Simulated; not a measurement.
## NbRu under changes of volume

One of the cells (15.210 Å³/atom); the others are scaled copies at fixed shape and fractional positions:

```xyz
2
Lattice="3.0000 0.0000 0.0000 0.0000 3.0000 0.0000 0.0000 0.0000 3.3800" Properties=species:S:1:pos:R:3 pbc="T T T"
Ru    1.5000    1.5000    1.6900
Nb    0.0000    0.0000    0.0000
```

```yaml
Program: an electronic-structure code
Functional: HSE06
Potentials_or_basis: built-in PAW
Cutoff: "420 eV (not typed: the program's choice for these potentials)"
k_mesh: 6 × 6 × 6
Occupations: fermi-dirac, width 0.05 eV
Spin: no spin polarisation
```

```tsv
volume (Å³/atom)	energy over the lowest point (meV/atom)	pressure (GPa)
14.297	?	?
14.602	51.18	18.4
14.906	22.68	11.9
15.210	5.92	5.9
15.514	0.00	0.5
15.818	4.00	-4.5
16.123	16.93	-8.9
```

Question: What does the run at 14.297 Å³/atom give?

Answer: Energy over the lowest point 92.87 meV/atom; pressure 25.8 GPa.

Worked out: A Birch-Murnaghan fit of order 3 (a polynomial in V^(-2/3)) to the other rows has its minimum at 15.54 Å³/atom with B0 = V·E''(V) = 263 GPa and B' = 3.7 at fixed shape and positions, which overstates the stiffness. It gives 92.87 meV/atom at 14.297 Å³/atom, against the run's 92.87, and -dE/dV = 25.5 GPa, against 25.8.

Energies are extrapolated to zero smearing.

Caveats: the PAW data sets come from PBE, with cores solved anew for the run's functional, which leaves a small shift of forces and pressure; the thresholds are loose for stress.

Cost: 7 timed runs behind this (HSE06 single point; inputs of 2 atoms) took 14 to 19 s of wall time each (median 15 s), on one NVIDIA H100 GPU, with 2 threads of AMD EPYC 7R13 (Zen 3). The hosts were shared, so the times are rough. The program was a development build.
